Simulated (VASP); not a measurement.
The system is PbO2.

```
Pb O
1.0
     0.00000    2.57000    2.57000
     2.57000    0.00000    2.57000
     2.57000    2.57000    0.00000
Pb O
1 2
Direct
  0.00000 0.00000 0.00000
  0.25000 0.25000 0.25000
  0.75000 0.75000 0.75000
```

Base run:

```yaml
Program: VASP 6.6.1
Functional: r2SCAN
Potentials_or_basis: VASP PAW PBE potentials, release 64 (Pb_d, O)
Cutoff: 520 eV
k_mesh: 6 × 6 × 6
Occupations: fermi-dirac, width 0.1 eV
Spin: no spin polarisation
```

Its results: band gap on the k mesh none (metal or under the smearing width); pressure 23.2 GPa.

Task: The run is repeated on the same cell with these changes: functional from r2SCAN to PBE; further incar settings from ALGO = Normal; EDIFF = 1e-06; NBANDS = 20 to ALGO = Normal; EDIFF = 1e-07; NBANDS = 20. What comes out?

Result: Band gap on the k mesh none (metal or under the smearing width); pressure 29.9 GPa.

Caveats: so large a pressure means that the cell lies far from this level's equilibrium, or that cutoff or potentials fall short (some runs); the potentials were made for another functional, which shifts forces and pressure (some runs); the pressure on the cell as given is tens of GPa (some runs).

Wall time of the runs with 3 atoms in the input: PBE single point, 18 s; r2SCAN single point, 42 s. They ran on one MPI rank of Intel Xeon Platinum 8488C (Sapphire Rapids). Launch command: `mpirun -np 1 vasp_std > vasp.out`. Each time covers all that its run computed. The hosts were shared, so the times are rough.
